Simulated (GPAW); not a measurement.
# TiB2: relaxation of cell and atoms with PBEsol+D3

TiB2:

```
CELL_PARAMETERS angstrom
3.02920 0.00000 0.00000
-1.51460 2.62336 0.00000
0.00000 0.00000 3.22840
ATOMIC_POSITIONS crystal
Ti 0.00000 0.00000 0.00000
B 0.66667 0.33333 0.50000
B 0.33333 0.66667 0.50000
```

```json
{"Program": "GPAW 26.7.0", "Task": "relaxation of cell and atoms", "Functional": "PBEsol", "Dispersion": "D3", "Potentials or basis": "PAW data sets generated in the run's folder for this functional", "Cutoff": "800 eV", "Basis": "pw", "k mesh": "7 × 7 × 6", "Occupations": "fermi-dirac, width 0.05 eV", "Spin": "no spin polarisation", "Maxiter": "150", "Optimizer": "BFGS", "Fmax": "0.02 eV/Å", "Max steps": "60", "Convergence": "density=1e-05 forces=0.0001"}
```

| Property | Result |
| --- | --- |
| Relaxed volume | 8.24 Å³/atom |
| Relaxed cell | a = 3.004 Å, b = 3.004 Å, c = 3.163 Å, α = 90.00°, β = 90.00°, γ = 120.00° |
| Space group after relaxing (to 0.05 Å) | P6/mmm (No. 191) |
| Energy gained by relaxing | 9.5 meV/atom |
| Ionic steps | 6 |
| Pressure after relaxing | -0.2 GPa |
| Band gap on the k mesh | none (metal or under the smearing width) |
| Dispersion energy per atom | -0.241 eV |

Stress tensor (GPa, compression positive):
```
-0.15  0.00  0.00
 0.00 -0.15  0.00
 0.00  0.00 -0.26
```

Step by step:
| step | energy change (eV) | largest force (eV/Å) | pressure (GPa) | volume (Å³) |
| --- | --- | --- | --- | --- |
| 1 | 0.0000 | 0.0000 | -9.49 | 25.66 |
| 2 | -0.0097 | 0.0000 | -7.72 | 25.47 |
| 3 | -0.0271 | 0.0000 | 0.58 | 24.68 |
| 4 | -0.0275 | 0.0000 | 0.28 | 24.70 |
| 5 | -0.0285 | 0.0000 | -0.37 | 24.74 |
| 6 | -0.0285 | 0.0000 | -0.19 | 24.72 |

Final structure:
```
CELL_PARAMETERS angstrom
3.00442 0.00000 0.00000
-1.50221 2.60190 0.00000
0.00000 0.00000 3.16276
ATOMIC_POSITIONS crystal
Ti 0.00000 0.00000 0.00000
B 0.66667 0.33333 0.50000
B 0.33333 0.66667 0.50000
```

Levels at points of the mesh, in eV from the Fermi level:
```tsv
k point	band 6	band 7	band 8	band 9	band 10	band 11	band 12	band 13
(0.00, 0.00, 0.00)	-2.66	-2.66	-2.10	-2.08	2.13	2.13	4.05	4.05
(0.00, 0.00, 0.50)	-7.65	-0.47	-0.47	-0.16	-0.16	0.56	0.56	1.99
```

It took 47 s on 1 thread of Intel(R) Xeon(R) 6975P-C (Granite Rapids) (shared host), peak memory 0.24 GiB.

Caveat: the real-space grid changes only in steps as the cell moves; pairwise dispersion overbinds metals, which lowers pressure and volume.
